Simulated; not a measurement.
Method: DFT PBE, scalar-relativistic, plane waves, PAW. Settings: cutoff 420 eV, Γ-centred meshes spaced at most about 0.3 Å⁻¹ (2π included), Gaussian smearing. No spin polarisation.

These are static total energies at zero pressure.

Two forms of WF6 were relaxed alike.

1.

```cif
data_structure
_symmetry_space_group_name_H-M 'R-3:H'
_symmetry_Int_Tables_number 148
_cell_length_a 5.6851
_cell_length_b 5.6851
_cell_length_c 14.9764
_cell_angle_alpha 90.000
_cell_angle_beta 90.000
_cell_angle_gamma 120.000
_cell_volume 419.20
loop_
_atom_site_label
_atom_site_type_symbol
_atom_site_symmetry_multiplicity
_atom_site_Wyckoff_symbol
_atom_site_fract_x
_atom_site_fract_y
_atom_site_fract_z
_atom_site_occupancy
W1 W 3 b 0.33333 0.66667 0.16667 1
F1 F 18 f 0.59860 0.93455 0.09525 1
```

2.

```cif
data_structure
_symmetry_space_group_name_H-M 'Pnma'
_symmetry_Int_Tables_number 62
_cell_length_a 10.4517
_cell_length_b 9.4880
_cell_length_c 5.5232
_cell_angle_alpha 90.000
_cell_angle_beta 90.000
_cell_angle_gamma 90.000
_cell_volume 547.71
loop_
_atom_site_label
_atom_site_type_symbol
_atom_site_symmetry_multiplicity
_atom_site_Wyckoff_symbol
_atom_site_fract_x
_atom_site_fract_y
_atom_site_fract_z
_atom_site_occupancy
W1 W 4 c 0.36457 0.75000 0.56723 1
F1 F 8 d 0.73685 0.38840 0.57196 1
F2 F 4 c 0.96860 0.75000 0.20482 1
F3 F 4 c 0.76005 0.75000 0.66103 1
F4 F 8 d 0.96629 0.88792 0.79281 1
```

Question: Which would you expect to be lower, and how large is the difference?

Answer: They are level within the accuracy (under 1 meV/atom apart). Cell 1 has space group R-3 (No. 148), 20.0 Å³/atom and a gap of 5.18 eV on its mesh; cell 2 has space group Pnma (No. 62), 19.6 Å³/atom and a gap of 5.17 eV. In cell 1, W is surrounded by 6 F at 1.85 Å; around F lies 1 W at 1.85 Å. In cell 2, W is surrounded by 6 F at 1.85–1.86 Å; F on a site of symmetry 1 is surrounded by 1 W at 1.85 Å; F on a site of symmetry m has 1 W at 1.85 Å; 2 more sites not described. Origin: cell 1, invented; cell 2, reached from a Materials Project cell.

Weakly bound directions are ill-defined at this level, which has no dispersion term (R-3, Pnma), and this can change margins and order among such cells. Spin–orbit coupling, which can matter for W, is left out. Kohn–Sham gaps at this level usually fall short of measured ones. Cells relaxed within their symmetry can be saddle points.
